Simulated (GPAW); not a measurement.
Here is a GPAW 26.7.0 calculation.

run.py

```python
from ase import Atoms
from ase.calculators.mixing import SumCalculator
from ase.eos import EquationOfState
from ase.io import Trajectory
from ase.units import GPa
from dftd4.ase import DFTD4
from gpaw import GPAW, PW

atoms = Atoms(['Sc', 'F', 'F', 'F'],
              cell=[[4.01245, 0.0, 0.0],
                    [0.0, 4.01245, 0.0],
                    [0.0, 0.0, 4.01245]],
              scaled_positions=[[0.0, 0.0, 0.0],
                                [0.0, 0.0, 0.5],
                                [0.0, 0.5, 0.0],
                                [0.5, 0.0, 0.0]],
              pbc=True)

traj = Trajectory('eos.traj', 'w')
volumes, energies = [], []
for x in [0.94, 0.96, 0.98, 1.0, 1.02, 1.04, 1.06]:
    a = atoms.copy()
    a.set_cell(atoms.cell * x**(1 / 3), scale_atoms=True)
    calc = GPAW(mode=PW(800),
                xc='MGGA_X_R2SCAN+MGGA_C_R2SCAN',
                kpts={'size': (6, 6, 6), 'gamma': True},
                occupations={'name': 'fermi-dirac', 'width': 0.05},
                nbands=30,
                convergence={'density': 1e-05, 'energy': 1e-05},
                maxiter=150,
                txt=f'eos-{x:.2f}.txt')
    a.calc = SumCalculator([calc, DFTD4(method='r2scan')])
    energies.append(a.get_potential_energy())
    volumes.append(a.get_volume())
    p = -a.get_stress()[:3].mean() / GPa
    calc.write(f'eos-{x:.2f}.gpw')
    traj.write(a)
    print(f'{x:.2f} {volumes[-1]:10.4f} A^3 {energies[-1]:14.6f} eV {p:9.3f} GPa', flush=True)

v0, e0, B = EquationOfState(volumes, energies, eos='birchmurnaghan').fit()
print(f'V0 = {v0:.4f} A^3, E0 = {e0:.6f} eV, B0 = {B / GPa:.2f} GPa')
```

Potentials or basis: GPAW PAW data sets (gpaw-data 1.2.1), pw.

Command:

```console
$ OMP_NUM_THREADS=1 python run.py
```

(1) Estimate the equilibrium volume.

(2) What does it give for the bulk modulus?

## Answers

(1) 16.34 Å³/atom (rough: see the caveat).

(2) 99 GPa (rough).

Caveat: the PAW data sets were made with another functional, which shifts forces and pressure a little.

Cost: the r2SCAN+D4 equation of state behind this (4 atoms in its input) took 13 min of wall time on one thread of Arm Neoverse V1. The host was shared, so the time is rough.
